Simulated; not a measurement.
NF3 on the (100) surface of Si3N4, space group P6_3/m (No. 176), its top face closed with OH (H on the anions), its bottom face closed with OH (H on the anions) (top face towards +c; held atoms: 1, 2, 3, 4, 5, 6, 7, 8, 9, 10, 11, 12, 13, 14), one molecule per 44.4 Å². Starting structure (random tilt, lowest atom F over a bridge H-H site; the molecule's atoms stand last):

```yaml
crystal:
  lattice:
    - [5.82274, 0.00000, 0.00000]
    - [0.00000, 7.61868, 0.00000]
    - [0.00000, 0.00000, 29.96070]
  atoms:
    - { symbol: Si, position: [0.12554, 0.47095, 0.34433] }
    - { symbol: Si, position: [0.62554, 0.47095, 0.34433] }
    - { symbol: N, position: [0.37555, 0.00000, 0.36038] }
    - { symbol: N, position: [0.87555, 0.00000, 0.36038] }
    - { symbol: N, position: [0.37554, 0.36491, 0.36113] }
    - { symbol: N, position: [0.87554, 0.36491, 0.36113] }
    - { symbol: N, position: [0.12554, 0.67991, 0.36771] }
    - { symbol: N, position: [0.62554, 0.67991, 0.36771] }
    - { symbol: Si, position: [0.37554, 0.79014, 0.38266] }
    - { symbol: Si, position: [0.87554, 0.79014, 0.38266] }
    - { symbol: Si, position: [0.37554, 0.18080, 0.39545] }
    - { symbol: Si, position: [0.87554, 0.18080, 0.39545] }
    - { symbol: N, position: [0.12554, 0.18500, 0.42721] }
    - { symbol: N, position: [0.62554, 0.18500, 0.42721] }
    - { symbol: N, position: [0.37139, 0.81016, 0.44049] }
    - { symbol: N, position: [0.87139, 0.81016, 0.44049] }
    - { symbol: Si, position: [0.12190, 0.81850, 0.47235] }
    - { symbol: Si, position: [0.62190, 0.81850, 0.47235] }
    - { symbol: Si, position: [0.12480, 0.21226, 0.48503] }
    - { symbol: Si, position: [0.62480, 0.21226, 0.48503] }
    - { symbol: N, position: [0.37474, 0.32246, 0.50080] }
    - { symbol: N, position: [0.87474, 0.32246, 0.50080] }
    - { symbol: N, position: [0.12276, 0.63750, 0.50805] }
    - { symbol: N, position: [0.62276, 0.63750, 0.50805] }
    - { symbol: N, position: [0.12531, 0.00214, 0.50560] }
    - { symbol: N, position: [0.62531, 0.00214, 0.50560] }
    - { symbol: Si, position: [0.37319, 0.53186, 0.52361] }
    - { symbol: Si, position: [0.87319, 0.53186, 0.52361] }
    - { symbol: O, position: [0.11177, 0.48288, 0.28899] }
    - { symbol: O, position: [0.61177, 0.48288, 0.28899] }
    - { symbol: H, position: [0.26207, 0.49440, 0.27476] }
    - { symbol: H, position: [0.76207, 0.49440, 0.27476] }
    - { symbol: H, position: [0.47978, 0.01510, 0.33337] }
    - { symbol: H, position: [0.97978, 0.01510, 0.33337] }
    - { symbol: H, position: [0.09547, 0.98344, 0.53863] }
    - { symbol: H, position: [0.59547, 0.98344, 0.53863] }
    - { symbol: O, position: [0.38597, 0.51831, 0.57909] }
    - { symbol: O, position: [0.88597, 0.51831, 0.57909] }
    - { symbol: H, position: [0.23510, 0.50688, 0.59310] }
    - { symbol: H, position: [0.73510, 0.50688, 0.59310] }
    - { symbol: F, position: [0.05795, 0.24578, 0.68549] }
    - { symbol: N, position: [0.97935, 0.40572, 0.69752] }
    - { symbol: F, position: [0.13484, 0.47344, 0.72619] }
    - { symbol: F, position: [0.98510, 0.50688, 0.66052] }
```

Method: DFT PBE+D3(BJ), scalar-relativistic, plane waves, PAW. Settings: cutoff 420 eV, Γ-centred mesh 3×2×1 on the computed 44-atom cell, Gaussian smearing of 0.05 eV; no spin polarisation. A dipole correction removes the field between periodic images along c.

E_ads is per molecule, from the clean relaxed slab and the free relaxed molecule; negative means bound; no zero-point or thermal terms, forces under 0.04 eV/Å, and the free molecule is spin-polarised where open-shell. Heights count from the highest slab atom.

**Question.** What does it relax to?

**Answer.** E_ads = -0.07 eV; the molecule stays whole. Final structure after 20 steps:

```xyz
44
Lattice="5.8227 0.0000 0.0000 0.0000 7.6187 0.0000 0.0000 0.0000 29.9607" Properties=species:S:1:pos:R:3 pbc="T T T"
Si    0.7310    3.5880   10.3163
Si    3.6424    3.5880   10.3163
N     2.1867    0.0000   10.7972
N     5.0981    0.0000   10.7972
N     2.1867    2.7802   10.8196
N     5.0981    2.7802   10.8196
N     0.7310    5.1800   11.0168
N     3.6424    5.1800   11.0168
Si    2.1867    6.0198   11.4647
Si    5.0981    6.0198   11.4647
Si    2.1867    1.3775   11.8481
Si    5.0981    1.3775   11.8481
N     0.7310    1.4095   12.7994
N     3.6424    1.4095   12.7994
N     2.1544    6.1692   13.1981
N     5.0662    6.1690   13.1981
Si    0.7028    6.2260   14.1530
Si    3.6142    6.2264   14.1522
Si    0.7227    1.6049   14.5334
Si    3.6341    1.6050   14.5335
N     2.1778    2.4421   15.0071
N     5.0894    2.4423   15.0057
N     0.7059    4.8415   15.2150
N     3.6172    4.8414   15.2126
N     0.7276    0.0039   15.1567
N     3.6390    0.0040   15.1564
Si    2.1650    4.0397   15.6854
Si    5.0755    4.0391   15.6853
O     0.6497    3.6800    8.6588
O     3.5611    3.6801    8.6588
H     1.5243    3.7654    8.2309
H     4.4357    3.7655    8.2309
H     2.8062    0.1138    9.9966
H     5.7177    0.1138    9.9967
H     0.3719    7.4895   16.0991
H     3.2832    7.4893   16.0987
O     2.2445    3.9439   17.3468
O     5.1452    3.9400   17.3462
H     1.3719    3.8457   17.7749
H     4.2649    3.8598   17.7639
F     1.0887    2.1614   19.8318
N     0.6153    2.8224   20.9733
F     1.8044    3.0755   21.6687
F     0.3084    4.0878   20.4631
```

Each end is the local minimum that its start leads to.

Wall-clock times, where recorded: PBE+D3(BJ) cell relaxation (14 atoms), 19 s on 4 threads of Intel Xeon 6975P-C (Granite Rapids); PBE+D3(BJ) single point (3 runs, 4 to 44 atoms), 3.7 to 27 s each on 4 threads of Intel Xeon Platinum 8259CL (Skylake/Cascade Lake); PBE+D3(BJ) relaxation (3 runs, 40 to 44 atoms), 8.7 to 13 min each on 4 threads of Intel Xeon Platinum 8259CL (Skylake/Cascade Lake). Launch command: `dft run input.yaml --threads 4 --pin off --max-ram 10240MiB --backend cpu --events-out ev --progress --plain --runs-dir out`. This isn't a like-for-like benchmark. The hosts were shared with other jobs. The program was a development build.
